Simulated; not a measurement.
Level of theory: DFT PBE, scalar-relativistic, plane waves, PAW. Settings: cutoff 420 eV, Γ-centred meshes spaced at most about 0.3 Å⁻¹, and about 0.25 Å⁻¹ or finer for metals (2π included), Gaussian smearing. No spin polarisation.

Each guess is relaxed in cell and atoms at zero pressure, on a coarse mesh first where it starts far from rest and then on a converged one. The steps can't lower the symmetry of the start, but it can rise. Energies are static (0 K, no zero-point motion).

Two unrelaxed guesses for Mo3Ir:

A.

```yaml
crystal:
  lattice:
    - [-2.12021, 2.12021, 3.63949]
    - [2.12021, -2.12021, 3.63949]
    - [2.12021, 2.12021, -3.63949]
  atoms:
    - { symbol: Mo, position: [0.55494, 0.05494, 0.50000] }
    - { symbol: Mo, position: [0.94506, 0.44506, 0.50000] }
    - { symbol: Mo, position: [0.25000, 0.75000, 0.50000] }
    - { symbol: Ir, position: [0.00000, 0.00000, 0.00000] }
```

B.

```yaml
crystal:
  lattice:
    - [3.09100, 0.00000, 0.00000]
    - [0.00000, 3.09100, 0.00000]
    - [0.00000, 0.00000, 6.18201]
  atoms:
    - { symbol: Mo, position: [0.50000, 0.50000, 0.75000] }
    - { symbol: Mo, position: [0.00000, 0.00000, 0.50000] }
    - { symbol: Mo, position: [0.50000, 0.50000, 0.25000] }
    - { symbol: Ir, position: [0.00000, 0.00000, 0.00000] }
```

**Question.** Do they relax into the same structure? If not, which is lower?

**Answer.** No. B ends lower, by 1.30 eV/atom. A: I-4m2 at 16.4 Å³/atom → I-4m2 at 20.0 Å³/atom; B: P4/mmm at 14.8 Å³/atom → P4/mmm at 15.6 Å³/atom. Counting all near atoms (those within 1.25 times the shortest distance at each site; a plus sign parts nearer from farther groups; a slash parts the counts of unlike sites), the end of A has Mo 3+1/6+8, Ir 4+4 and the end of B has Mo 14/8+6, Ir 14. End of A. Conventional cell: a = 4.549 Å, c = 7.727 Å. Mo on a site of symmetry 2mm has 1 Mo at 2.27 Å, 2 Ir at 2.41 Å, 1 Mo at 2.73 Å, 4 Mo at 3.41 Å and 4 Mo at 3.59 Å; Mo on a site of symmetry -4m2 has 2 Mo at 2.73 Å, 4 Ir at 2.98 Å and 8 Mo at 3.41 Å; Ir is surrounded by 4 Mo at 2.41 Å and 4 Mo at 2.98 Å. End of B. Conventional cell: a = 3.218 Å, c = 6.023 Å. Mo on a site of symmetry 4mm has 4 Mo at 2.71 Å, 4 Ir at 2.75 Å, 1 Mo at 2.93 Å and 5 Mo at 3.09–3.22 Å; Mo on a site of symmetry 4/mmm is surrounded by 8 Mo at 2.71 Å, 2 Ir at 3.01 Å and 4 Mo at 3.22 Å; Ir has 8 Mo at 2.75 Å, 2 Mo at 3.01 Å and 4 Ir at 3.22 Å.

Ends held by symmetry can be saddle points. Neither end is the lowest form computed: that has the A15 type, space group Pm-3n (No. 223), is reached from a Materials Project cell and lies 210 meV/atom below the better end. Even the lowest of the cells shown lies +0.11 eV/atom against the elements. These runs have no spin–orbit coupling, which can matter for Ir. Some structure types and database cells were kept out of the candidates from the start, so a known form may be missing.
